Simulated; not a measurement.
# HfOs: a Hf atom hops into a vacancy

One Hf atom is taken out of a 2×2×2 supercell of HfOs. How high is the barrier for its neighbour Hf14, 3.28 Å away, to move into the hole? The program relaxes both ends, then the band.

All numbers below are computed with an electronic-structure code (DFT PBE, plane waves, PAW, scalar-relativistic, no spin polarisation).

**1. Starting point**

The cell holds 15 atoms (Hf7Os8): a = 6.583 Å, b = 6.583 Å, c = 6.583 Å, α = 90.00°, β = 90.00°, γ = 90.00°.

The empty site lies at (3.30, 3.28, -3.29) Å, and Hf14 starts at (3.30, 3.26, -0.01) Å. All atoms were shaken by about 0.02 Å to break the symmetry.

Structure file:

```xyz
15
Lattice="6.5828 0.0000 0.0000 0.0000 6.5828 0.0000 0.0000 0.0000 6.5828" Properties=species:S:1:pos:R:3 pbc="T T T"
Os    1.6561    1.6488    1.6728
Hf    0.0179    0.0064    0.0141
Os    1.6212    1.6495    4.9437
Hf    0.0111    0.0160    3.3215
Os    1.6504    4.9060    1.6282
Hf   -0.0131    3.2796    0.0169
Os    1.6504    4.9242    4.9514
Hf    0.0009    3.3160    3.2991
Os    4.9413    1.6153    1.6534
Hf    3.2740   -0.0379    0.0096
Os    4.9391    1.6709    4.8933
Hf    3.3357    0.0107    3.2922
Os    4.9259    4.9251    1.6424
Hf    3.2980    3.2561   -0.0096
Os    4.9297    4.9498    4.9167
```

**2. The band**

crystal.atoms is the first end and neb.final_atoms the second, which differs in Hf14 alone.

Input file input.yaml:

```yaml
crystal:
  lattice:
    - [6.582794, 0.0, 0.0]
    - [0.0, 6.582794, 0.0]
    - [0.0, 0.0, 6.582794]
  atoms:
    - { symbol: Os, position: [0.25157371, 0.25047333, 0.25411338] }
    - { symbol: Hf, position: [0.00271751, 0.00096963, 0.00214353] }
    - { symbol: Os, position: [0.24627268, 0.25058126, 0.75099573] }
    - { symbol: Hf, position: [0.00169136, 0.00243426, 0.50458046] }
    - { symbol: Os, position: [0.25071856, 0.74527559, 0.24733878] }
    - { symbol: Hf, position: [-0.00198677, 0.49820542, 0.00257318] }
    - { symbol: Os, position: [0.25071114, 0.74803349, 0.75217007] }
    - { symbol: Hf, position: [0.00014334, 0.50373058, 0.50116406] }
    - { symbol: Os, position: [0.75064563, 0.24538968, 0.25116448] }
    - { symbol: Hf, position: [0.49735731, -0.00575525, 0.00146581] }
    - { symbol: Os, position: [0.75031039, 0.2538222, 0.7433512] }
    - { symbol: Hf, position: [0.50673325, 0.00162209, 0.50012477] }
    - { symbol: Os, position: [0.74829248, 0.74817085, 0.24950611] }
    - { symbol: Hf, position: [0.50100114, 0.49463158, -0.00145281] }
    - { symbol: Os, position: [0.74888213, 0.75193168, 0.74689999] }
kpoints:
  mp_grid: { grid: [2, 2, 2] }
magnetization:
  spin_polarized: false
scf:
  occupations: { method: fermi_dirac, width: 0.05 }
hamiltonian:
  pseudopotentials: { kind: paw }
  xc: pbe
basis:
  ecutwfc: 420
neb:
  images: 5
  relax_end_points: true
  climbing: true
  f_tol: 0.1
  max_iterations: 40
  order_check: false
  final_atoms:
    - { symbol: Os, position: [0.25157371, 0.25047333, 0.25411338] }
    - { symbol: Hf, position: [0.00271751, 0.00096963, 0.00214353] }
    - { symbol: Os, position: [0.24627268, 0.25058126, 0.75099573] }
    - { symbol: Hf, position: [0.00169136, 0.00243426, 0.50458046] }
    - { symbol: Os, position: [0.25071856, 0.74527559, 0.24733878] }
    - { symbol: Hf, position: [-0.00198677, 0.49820542, 0.00257318] }
    - { symbol: Os, position: [0.25071114, 0.74803349, 0.75217007] }
    - { symbol: Hf, position: [0.00014334, 0.50373058, 0.50116406] }
    - { symbol: Os, position: [0.75064563, 0.24538968, 0.25116448] }
    - { symbol: Hf, position: [0.49735731, -0.00575525, 0.00146581] }
    - { symbol: Os, position: [0.75031039, 0.2538222, 0.7433512] }
    - { symbol: Hf, position: [0.50673325, 0.00162209, 0.50012477] }
    - { symbol: Os, position: [0.74829248, 0.74817085, 0.24950611] }
    - { symbol: Hf, position: [0.50091126, 0.49838761, -0.50013079] }
    - { symbol: Os, position: [0.74888213, 0.75193168, 0.74689999] }
```

On the command line:

```console
> dft run input.yaml --threads 4 --pin off --max-ram 8192MiB --backend cpu --events-out ev --progress --plain --runs-dir out
```

Log (excerpt; [...] marks lines left out):

```text
Warning: neb: disabling space-group detection — the band's intermediate images generally break the endpoint symmetry, so no spatial operation reduces the k-mesh or symmetrises the density, except that a semilocal band can use its path's symmetry ahead of convergence; time reversal is [...]
Warning: RAYON_NUM_THREADS=4 ignored (pool sized by the plan → 4); use --threads N
[...]
Pseudopotentials: kind: paw
Pseudopotential: Os, paw, valence charge 16, recommended cutoff 420 eV (normal), Os.paw
Pseudopotential: Hf, paw, valence charge 26, recommended cutoff 420 eV (normal), Hf.paw
Functional definition: PBE
[...]
parallel-image band execution: 4 concurrent image workers
NEB image 0
Crystal: 15 atoms, lattice volume = 285.253 Å³
Basis set: ecut = 420 eV, 5575 PW (Γ), exchange–correlation on 90×90×90 points (8 copies of the dense FFT grid, shifted against one another)
Bands: 186, of which v1, the nominal top of the filled ones, is band 155 counted from 1 (154 counted from 0)
Symmetry: 1 space group operations
k-points: 8
[...]
SCF iter   1: F=—  HF=-201129.742206 eV  |F-HF|=—  |Δ(HF+E_count)|=         —  Δρ=9.31e-3  dr2=1.85e-1  ethr=1.77e-3  ⟨swp⟩=5.6  Hψ=4414  notcnv=0  defer=31
[...]
NSCF: frozen V_eff on 8 k-points
NEB image 6
[...]
NSCF: frozen V_eff on 8 k-points
NEB end point (image 0): max|allowed force component| = 5.366e-1 eV/Å (the criterion of neb.relax_end_points is 2.000e-2)
NEB end point (image 6): max|allowed force component| = 4.753e-1 eV/Å (the criterion of neb.relax_end_points is 2.000e-2)
NEB image 0, for its relaxation
[...]
NEB image 0, for its relaxation
[...]
SCF iter   9: F=-201129.475920 eV  HF=-201129.475920 eV  |F-HF|=1.11e-9  |Δ(HF+E_count)|=   3.13e-8  Δρ=2.23e-6  dr2=1.92e-8  ethr=3.23e-11  ⟨swp⟩=5.6  Hψ=5459  notcnv=0
[...]
NEB image 0, for its relaxation
```

**3. The output, continued**

Output, continued (excerpt; [...] marks lines left out):

```text
SCF iter   1: F=—  HF=-201129.900210 eV  |F-HF|=—  |Δ(HF+E_count)|=         —  Δρ=1.44e-2  dr2=5.20e-1  ethr=1.46e-3  ⟨swp⟩=5.9  Hψ=3684  notcnv=0  defer=16
[...]
NEB image 0, for its relaxation
[...]
NEB image 0
[...]
NSCF: frozen V_eff on 8 k-points
NEB end point (image 0): relaxed in 26 SCF iterations, 0.087220 eV lower, largest move of an atom 0.068 Å; not tested for a saddle point
NEB image 6, for its relaxation
[...]
NEB image 6, for its relaxation
[...]
NEB image 6, for its relaxation
[...]
NEB image 6, for its relaxation
[...]
NEB image 6
[...]
NSCF: frozen V_eff on 8 k-points
NEB end point (image 6): relaxed in 26 SCF iterations, 0.078487 eV lower, largest move of an atom 0.054 Å; not tested for a saddle point
NEB image 1
[...]
NEB image 2
[...]
SCF iter   4: F=—  HF=-201126.265969 eV  |F-HF|=—  |Δ(HF+E_count)|=   2.28e-3  Δρ=2.98e-4  dr2=4.31e-4  ethr=4.19e-6  ⟨swp⟩=2.0  Hψ=2158  notcnv=0  defer=148
```

**4. The log goes on**

The log, continued (excerpt; [...] marks lines left out):

```text
SCF iter   5: F=—  HF=-201126.265911 eV  |F-HF|=—  |Δ(HF+E_count)|=   5.81e-5  Δρ=1.05e-4  dr2=4.99e-5  ethr=1.39e-7  ⟨swp⟩=2.2  Hψ=2426  notcnv=0  defer=148
[...]
NEB image 3
[...]
NEB image 4
[...]
NEB image 5
[...]
SCF iter   9: F=-201128.812577 eV  HF=-201128.812577 eV  |F-HF|=1.69e-9  |Δ(HF+E_count)|=   3.76e-8  Δρ=2.12e-6  dr2=1.65e-8  ethr=3.23e-11  ⟨swp⟩=4.2  Hψ=4856  notcnv=0
[...]
NEB iter   1: max|band force component| = 3.460e0 eV/Å  barrier→ = 5.0763 eV  barrier← = 5.0763 eV  Δτ_max = 0.2000 Å  (61 SCF iters)
[...]
NEB iter   4: max|band force component| = 3.928e-1 eV/Å  barrier→ = 2.8726 eV  barrier← = 2.8726 eV  CI = image 3  Δτ_max = 0.0226 Å  (42 SCF iters)
[...]
NEB iter   5: max|band force component| = 6.531e-2 eV/Å  barrier→ = 2.8487 eV  barrier← = 2.8487 eV  CI = image 3  Δτ_max = 0.0000 Å  (36 SCF iters)
SCF converged after 8 iterations
[...]
    - { symbol: Os, position: [0.25735169139999015, 0.7424107848205198, 0.250454240541454] }
    - { symbol: Hf, position: [0.0003352565401667917, 0.499424888411285, 0.0018453376615980349] }
    - { symbol: Os, position: [0.22583112601668467, 0.7739313804139724, 0.7504538771303291] }
    - { symbol: Hf, position: [0.00033685321497642183, 0.4994244738451095, 0.49906244756290735] }
    - { symbol: Os, position: [0.7433195402735908, 0.25644310691209443, 0.25045193218424133] }
    - { symbol: Hf, position: [0.5003340964194938, -0.0005701922120078562, 0.0018462304843138153] }
    - { symbol: Os, position: [0.7748395157177725, 0.22492267133295876, 0.7504510237365417] }
    - { symbol: Hf, position: [0.5003334497255255, -0.0005723536235275538, 0.4990630140241283] }
    - { symbol: Os, position: [0.7433176670974954, 0.7424101186824257, 0.2504535901862759] }
    - { symbol: Hf, position: [0.5003341594110454, 0.49942607260976946, -0.24954801744625174] }
    - { symbol: Os, position: [0.7748382406959758, 0.773930246237235, 0.7504528573890079] }
```

Run time: 5.1 min. Hardware: 4 threads of Arm Neoverse V2, shared host; peak memory 2.5 GiB.

**5. Images and barrier**

The 5 inner images lie between the fixed ends 0 and 6. Energy is taken from image 0, and the path length is the program's own coordinate along the band.

| image | path (Å) | energy (eV) | Hf14 x y z (Å) | band force (eV/Å) |
| --- | --- | --- | --- | --- |
| 0 | 0.000 | 0.0000 | 3.29 3.29 0.00 | - |
| 1 | 0.566 | 0.5881 | 3.29 3.29 -0.51 | 0.065 |
| 2 | 1.131 | 2.0122 | 3.29 3.29 -1.07 | 0.049 |
| 3* | 1.697 | 2.8487 | 3.29 3.29 -1.64 | 0.045 |
| 4 | 2.262 | 2.0121 | 3.29 3.29 -2.22 | 0.049 |
| 5 | 2.828 | 0.5880 | 3.29 3.29 -2.77 | 0.065 |
| 6 | 3.393 | 0.0000 | 3.29 3.29 -3.29 | - |

The star marks the climbing image.

image, energy (eV) and a bar:
```
        0      0.000 
        1      0.588 ######
        2      2.012 #####################
        3      2.849 ##############################
        4      2.012 #####################
        5      0.588 ######
        6      0.000
```

The top of the band by iteration:

| iteration | highest image above image 0 (eV) | largest band force (eV/Å) |
| --- | --- | --- |
| 1 | 5.0763 | 3.460 |
| 2 | 4.4523 | 4.107 |
| 3 | 3.1408 | 1.837 |
| 4 | 2.8726 | 0.393 |
| 5 | 2.8487 | 0.065 |

The band as a trajectory file:

```xyz
15
Lattice="6.583 0.000 0.000 0.000 6.583 0.000 0.000 0.000 6.583" Properties=species:S:1:pos:R:3 pbc="T T T" image=0 dE=0.0000
Os    1.639    1.632    1.640
Hf    0.002   -0.004    0.003
Os    1.639    1.632    4.948
Hf    0.002   -0.005    3.294
Os    1.639    4.941    1.640
Hf    0.002    3.287    0.003
Os    1.639    4.941    4.949
Hf    0.002    3.287    3.294
Os    4.948    1.632    1.640
Hf    3.294   -0.005    0.003
Os    4.948    1.632    4.949
Hf    3.294   -0.005    3.294
Os    4.948    4.941    1.640
Hf    3.294    3.287    0.003
Os    4.948    4.941    4.949
15
Lattice="6.583 0.000 0.000 0.000 6.583 0.000 0.000 0.000 6.583" Properties=species:S:1:pos:R:3 pbc="T T T" image=1 dE=0.5881
Os    1.691    1.685    1.645
Hf    0.002   -0.004    0.095
Os    1.571    1.565    4.921
Hf    0.002   -0.004    3.238
Os    1.691    4.889    1.645
Hf    0.002    3.287    0.022
Os    1.571    5.010    4.921
Hf    0.002    3.287    3.285
Os    4.896    1.685    1.645
Hf    3.294   -0.004    0.022
Os    5.016    1.565    4.921
Hf    3.294   -0.004    3.285
Os    4.896    4.889    1.645
Hf    3.294    3.287   -0.513
Os    5.016    5.010    4.921
15
Lattice="6.583 0.000 0.000 0.000 6.583 0.000 0.000 0.000 6.583" Properties=species:S:1:pos:R:3 pbc="T T T" image=2 dE=2.0122
Os    1.699    1.692    1.649
Hf    0.002   -0.004    0.140
Os    1.513    1.507    4.918
Hf    0.002   -0.004    3.194
Os    1.699    4.882    1.649
Hf    0.002    3.287    0.028
Os    1.513    5.068    4.918
Hf    0.002    3.287    3.280
Os    4.889    1.692    1.649
Hf    3.294   -0.004    0.028
Os    5.074    1.507    4.918
Hf    3.294   -0.004    3.280
Os    4.889    4.882    1.649
Hf    3.294    3.287   -1.068
Os    5.074    5.068    4.918
15
Lattice="6.583 0.000 0.000 0.000 6.583 0.000 0.000 0.000 6.583" Properties=species:S:1:pos:R:3 pbc="T T T" image=3 dE=2.8487
Os    1.694    1.688    1.649
Hf    0.002   -0.004    0.132
Os    1.487    1.481    4.940
Hf    0.002   -0.004    3.165
Os    1.694    4.887    1.649
Hf    0.002    3.288    0.012
Os    1.487    5.095    4.940
Hf    0.002    3.288    3.285
Os    4.893    1.688    1.649
Hf    3.294   -0.004    0.012
Os    5.101    1.481    4.940
Hf    3.294   -0.004    3.285
Os    4.893    4.887    1.649
Hf    3.294    3.288   -1.643
Os    5.101    5.095    4.940
15
Lattice="6.583 0.000 0.000 0.000 6.583 0.000 0.000 0.000 6.583" Properties=species:S:1:pos:R:3 pbc="T T T" image=4 dE=2.0121
Os    1.699    1.693    1.648
Hf    0.002   -0.004    0.104
Os    1.513    1.508    4.962
Hf    0.002   -0.004    3.158
Os    1.699    4.883    1.648
Hf    0.002    3.288    0.017
Os    1.513    5.068    4.962
Hf    0.002    3.288    3.269
Os    4.889    1.693    1.648
Hf    3.294   -0.003    0.017
Os    5.074    1.508    4.962
Hf    3.294   -0.003    3.269
Os    4.889    4.883    1.648
Hf    3.294    3.288   -2.218
Os    5.074    5.068    4.962
15
Lattice="6.583 0.000 0.000 0.000 6.583 0.000 0.000 0.000 6.583" Properties=species:S:1:pos:R:3 pbc="T T T" image=5 dE=0.5880
Os    1.691    1.686    1.652
Hf    0.002   -0.003    0.059
Os    1.571    1.566    4.959
Hf    0.002   -0.003    3.202
Os    1.691    4.890    1.652
Hf    0.002    3.288    0.012
Os    1.571    5.011    4.959
Hf    0.002    3.288    3.276
Os    4.896    1.686    1.652
Hf    3.294   -0.003    0.012
Os    5.016    1.566    4.959
Hf    3.294   -0.003    3.276
Os    4.896    4.890    1.652
Hf    3.294    3.288   -2.773
Os    5.016    5.011    4.959
15
Lattice="6.583 0.000 0.000 0.000 6.583 0.000 0.000 0.000 6.583" Properties=species:S:1:pos:R:3 pbc="T T T" image=6 dE=0.0000
Os    1.639    1.634    1.658
Hf    0.002   -0.003    0.003
Os    1.639    1.634    4.932
Hf    0.002   -0.003    3.295
Os    1.639    4.943    1.658
Hf    0.002    3.288    0.003
Os    1.639    4.943    4.932
Hf    0.002    3.288    3.295
Os    4.948    1.634    1.658
Hf    3.294   -0.003    0.003
Os    4.948    1.634    4.932
Hf    3.294   -0.003    3.295
Os    4.948    4.943    1.658
Hf    3.294    3.288   -3.288
Os    4.948    4.943    4.932
```

**6. What came out**

```
                    quantity                                                                   value
      relaxation of the ends  0.087 eV lower, moves up to 0.07 Å; 0.078 eV lower, moves up to 0.05 Å
            barrier forwards                                                                 2.85 eV
           barrier backwards                                                                 2.85 eV
second end relative to first                                                                0.000 eV
               highest image                                                   3 of 0 to 6, climbing
             band iterations                                                                       5
```

**Reading.** Along this path the system climbs 2.85 eV from the first end (110 kT at 300 K); with a typical attempt rate of 10^13 per second that is roughly 10^-35 events a second. Both ends agree in energy to 1 meV. The input switches the test of curvatures off, so the top was not shown to be a first-order saddle. The top still moved by 24 meV in the last iteration, which bounds the digits to trust. In 15 atoms the vacancy feels its images, and neither cell size nor mesh was tested. The k-mesh is coarse for this cell.
